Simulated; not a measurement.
**How MgO converges under different mixers and occupations**

MgO is taken as an experimental structure (space group Fm-3m), 2 atoms in the cell. The computed pressure is over 10 GPa in size, so the cell is far from the computed equilibrium volume. Source: COD entry 9006473; it may be a high-temperature, high-pressure or metastable form.

```
Mg O
1.0
     0.00000    2.17770    2.17770
     2.17770    0.00000    2.17770
     2.17770    2.17770    0.00000
Mg O
1 1
Direct
  0.00000 0.00000 0.00000
  0.50000 0.50000 0.50000
```

Atoms are numbered from 1 in the order listed.

Theory: DFT, PBEsol, PAW, plane waves, scalar-relativistic.

| Setting | Value |
| --- | --- |
| Plane-wave cutoff | 420 eV |
| k-point mesh | 9×9×9 (Γ-centred) |
| Occupations | Fermi–Dirac smearing, 0.1 eV |
| Valence electrons | 16 |
| Spin | off |

The starting density is a sum of atomic densities corrected by a trained network, so it is already close to self-consistency.

Gaps of semilocal functionals run low against measured ones.

Launched as:
```sh
dft run input.yaml --threads 2 --pin off --max-ram 5120MiB --backend cpu --events-out ev --progress --plain --runs-dir out
```

Machine: 2 threads of Intel(R) Xeon(R) 6975P-C (Granite Rapids) (shared host).

Each row changes the named settings. The search for lower states is off throughout, and rows that name a mixer don't switch to direct minimisation unless they say so. “A, then B” is a new run with the settings A changed by B. Counts include iterations that the program adds to test a close or to solve more bands, and some failed runs stop two short of their limit.

| settings | iteration limit | outcome | wall time (s) | result against the default run |
| --- | --- | --- | --- | --- |
| default SCF settings | default | converged in 6 iterations | 0.31 | reference |
| linear mixing, β 0.2, Kerker | 70 | converged in 34 iterations | 0.5 | the same free energy |
| cutoff 600 eV | default | converged in 6 iterations | 0.36 | free energy shifted by -3.4 meV/atom |
| Anderson, β 0.8, history 8, no preconditioner | 70 | converged in 5 iterations | 0.29 | the same free energy |
| Broyden, β 0.7, preconditioner Kerker scaled by the density of states | 70 | converged in 5 iterations | 0.29 | the same free energy |
| cold smearing, width 0.8 eV | 70 | converged in 7 iterations | 0.31 | free energy unchanged, zero-width estimate unchanged, the program narrowed the width to 0.56 eV on its way |
| Methfessel–Paxton smearing, width 0.05 eV | 70 | converged in 5 iterations | 0.29 | free energy unchanged, zero-width estimate unchanged |
| linear mixing, β 0.3, no preconditioner | 70 | converged in 12 iterations | 0.35 | the same free energy |
| 0 bands beyond the filled ones | 70 | input refused | 0.05 | inconsistent input (scf.n_extra_bands, scf.occupations.method): n_bands = 8 leaves no empty band above the 8 bands per channel that the deck's 16 electrons occupy, [...] |
| 0 bands beyond the filled ones, then 12 bands beyond the filled ones | 70 | converged in 6 iterations | 0.35 | the same free energy |
| cutoff 700 eV | default | converged in 6 iterations | 0.42 | free energy shifted by -3.5 meV/atom |
| unknown smearing fermi | default | input refused | 0.02 | YAML parse error: error: line 17 column 26: unknown occupation method `fermi` (expected fermi_dirac ∣ gaussian ∣ methfessel_paxton ∣ cold ∣ fixed ∣ tetrahedron ∣ [...] |

With the default settings (MSR1 mixing, preconditioner none) the run converges, with a gap of 3.73 eV on the k-mesh. At the default threshold and band count the same state takes 5 iterations at best (“Anderson, β 0.8, history 8, no preconditioner”) and 34 at worst (“linear mixing, β 0.2, Kerker”). 2 of 12 runs gave no result.
